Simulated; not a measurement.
# ZnS with oxygen replacing S — gradients around a point defect

Defect: oxygen replacing S, neutral cell, 32 atoms; a supercell of ZnS (wurtzite type, P6_3mc) built from a Materials Project structure (computed, not necessarily an observed phase), with all atoms left at the host's positions.

Space group P3m1 (No. 156); a = 7.6116, c = 12.4760 Å, γ = 120.00°.

```csv
site,Wyckoff,site symmetry,x,y,z
Zn1,1a,3m.,0.0000,0.0000,0.0001
Zn2,1a,3m.,0.0000,0.0000,0.5001
Zn3,3d,.m.,0.0000,0.5000,0.0001
Zn4,3d,.m.,0.0000,0.5000,0.5001
Zn9,3d,.m.,0.1667,0.8333,0.2501
Zn10,3d,.m.,0.1667,0.8333,0.7501
Zn15,1c,3m.,0.6667,0.3333,0.2501
Zn16,1c,3m.,0.6667,0.3333,0.7501
O,1a,3m.,0.0000,0.0000,0.1874
S18,1a,3m.,0.0000,0.0000,0.6874
S19,3d,.m.,0.0000,0.5000,0.1874
S20,3d,.m.,0.0000,0.5000,0.6874
S25,3d,.m.,0.1667,0.8333,0.4374
S26,3d,.m.,0.1667,0.8333,0.9374
S31,1c,3m.,0.6667,0.3333,0.4374
S32,1c,3m.,0.6667,0.3333,0.9374
```

One atom of each set is listed.

Method: Kohn–Sham DFT, PBE, plane waves and PAW, scalar-relativistic, 420 eV cutoff, Γ-centred 3×3×2 k-points, Fermi–Dirac smearing 0.01 eV.

V_zz is the principal component of the electric field gradient with the largest magnitude, η = (V_xx − V_yy)/V_zz and C_Q = eQV_zz/h.

Moments used: Q(17O) = -25.58 mb; Q(67Zn) = 122.0 mb; Q(33S) = -69.40 mb.

The last gradient column comes from a run on the pure host: its own cell of 4 atoms at the same lattice, PBE, 10×10×6 k-points, atoms as given. Small differences can come from the two k-meshes.

Problem. What gradients do the nuclei at and around the defect feel?

Solution. The run is not spin-polarised.

| site | atoms alike | distance (Å) | to the next image (Å) | V_zz (10²¹ V/m²) | η | C_Q (MHz) | V_zz (η) in the pure host |
| --- | --- | --- | --- | --- | --- | --- | --- |
| O | 1 | 0.00 | 7.61 | 0.061 | 0.00 | -0.038 | S 0.24 (0.00) |
| Zn9 | 3 | 2.33 | 5.87 | 3.26 | 0.01 | 9.61 | 0.070 (0.00) |
| Zn1 | 1 | 2.34 | 7.96 | 3.44 | 0.00 | 10.1 | 0.070 (0.00) |
| S19 | 3 | 3.81 | 3.81 | 0.73 | 0.66 | -1.22 | 0.24 (0.00) |
| S25 | 3 | 3.82 | 6.60 | 0.60 | 0.15 | -1.01 | 0.24 (0.00) |
| S26 | 3 | 3.82 | 6.60 | 0.68 | 0.15 | -1.14 | 0.24 (0.00) |
| Zn2 | 1 | 3.90 | 8.55 | 0.087 | 0.00 | 0.256 | 0.070 (0.00) |
| Zn15 | 1 | 4.46 | 4.46 | 0.12 | 0.00 | 0.354 | 0.070 (0.00) |
| Zn3 | 3 | 4.47 | 4.47 | 0.067 | 0.31 | 0.198 | 0.070 (0.00) |
| S31 | 1 | 5.39 | 5.39 | 0.26 | 0.00 | -0.436 | 0.24 (0.00) |
| S32 | 1 | 5.39 | 5.39 | 0.34 | 0.00 | -0.562 | 0.24 (0.00) |
| Zn4 | 3 | 5.45 | 5.45 | 0.094 | 0.08 | 0.276 | 0.070 (0.00) |
| Zn16 | 1 | 7.01 | 7.01 | 0.035 | 0.00 | 0.103 | 0.070 (0.00) |
| S20 | 3 | 7.31 | 7.31 | 0.31 | 0.03 | -0.518 | 0.24 (0.00) |

The nearest sites are listed, then the nearest (where missing) and the farthest of each element: 14 of 16 sites, with |V_zz| up to 0.23 on the others.

Against the pure host, among the host's own atoms, the gradient tensor moves most on Zn1 at 2.34 Å, by 3.37 along its most changed direction (V_zz from 0.070 to 3.44); on S20, the farthest listed (7.31 Å), it moves by 0.07. On Zn9 and S19 the largest value lies along another axis than in the host, so the two V_zz can't be compared directly.

The impurity has 4 Zn at 2.33–2.34 Å.

The defect repeats with the cell of 32 atoms, so it feels its images. S19, Zn15, Zn3, S31, S32, Zn4 and Zn16 and others lie about as near to a second image as to the first, so V_zz and η there (zeros too) aren't those beside a lone defect. The neighbours have not yet relaxed around the defect (largest force 1.4 eV/Å), and relaxing can change the values around it severalfold.

Cost: of two timed runs behind this (inputs of 4 to 32 atoms), the shorter needed 12 s of wall time and the longer 2.1 min, on one thread of Arm Neoverse V1. Launch command: `dft run input.yaml --threads 1 --pin off --max-ram 3072MiB --backend cpu --events-out ev --progress --plain --runs-dir out`. The machines were shared, and the program was a development build.
